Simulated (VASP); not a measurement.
Crystal: SiO2.

```xyz
9
Lattice="5.0605 0.0000 0.0000 -2.5303 4.3825 0.0000 0.0000 0.0000 5.5414" Properties=species:S:1:pos:R:3 pbc="T T T"
Si    2.5303    0.0000    0.0000
Si    1.2651    2.1913    3.6942
Si   -1.2651    2.1913    1.8471
O    -0.9468    3.4683    0.9236
O     0.0000    1.8284    2.7707
O     1.5835    0.9142    4.6178
O     3.4770    0.9142    0.9236
O     2.5303    2.5541    2.7707
O     0.9468    3.4683    4.6178
```

The cell comes from a database or a generator and needn't be the stable form of this composition.

* Program: VASP 6.6.1
* Task: relaxation of cell and atoms
* Functional: BLYP
* Potentials or basis: VASP PAW PBE potentials, release 64 (Si, O)
* Cutoff: 600 eV
* k mesh: 5 × 5 × 4
* Occupations: fermi-dirac, width 0.05 eV
* Spin: no spin polarisation

At the start: pressure 6.9 GPa; volume 13.66 Å³/atom.

Question: Where does the relaxation end?

Answer: Over 11 steps the energy falls by 11.0 meV/atom and the volume is 14.20 Å³/atom (+4.0 %); space group P6_422 (No. 181, to 0.05 Å).

Step by step:
| step | energy change (eV) | largest force (eV/Å) | pressure (GPa) | volume (Å³) |
| --- | --- | --- | --- | --- |
| 1 | 0.0000 | 0.2598 | 6.87 | 122.90 |
| 2 | 0.0643 | 0.4452 | -7.49 | 133.60 |
| 3 | -0.0973 | 0.0688 | -0.01 | 127.43 |
| 4 | -0.0973 | 0.0627 | 0.11 | 127.34 |
| 5 | -0.0982 | 0.0413 | 0.09 | 127.47 |
| 6 | -0.0989 | 0.0152 | 0.06 | 127.62 |
| 7 | -0.0985 | 0.0369 | -0.01 | 127.94 |
| 8 | -0.0990 | 0.0012 | 0.04 | 127.72 |
| 9 | -0.0990 | 0.0038 | -0.06 | 127.80 |
| 10 | -0.0990 | 0.0021 | -0.03 | 127.78 |
| 11 | -0.0990 | 0.0008 | -0.01 | 127.77 |

Final structure:
```
Si O
1.0
     5.12600    0.00000    0.00000
    -2.56300    4.43925    0.00000
     0.00000    0.00000    5.61476
Si O
3 6
Cartesian
  0.0000 4.4392 0.0000
  1.2815 2.2196 3.7432
  -1.2815 2.2196 1.8716
  -0.9567 3.5119 0.9358
  0.0000 1.8548 2.8074
  1.6063 0.9274 4.6790
  3.5197 0.9274 0.9358
  2.5630 2.5845 2.8074
  0.9567 3.5119 4.6790
```

Caveat: the PAW data sets were made with another functional, which shifts forces and pressure a little.

Timing: the BLYP cell relaxation behind this (9 atoms in its input) needed 7.4 min (wall time) on one MPI rank of Intel Xeon Platinum 8488C (Sapphire Rapids). The command was `mpirun -np 1 vasp_std > vasp.out`. The host was shared with other jobs, which can slow a run.
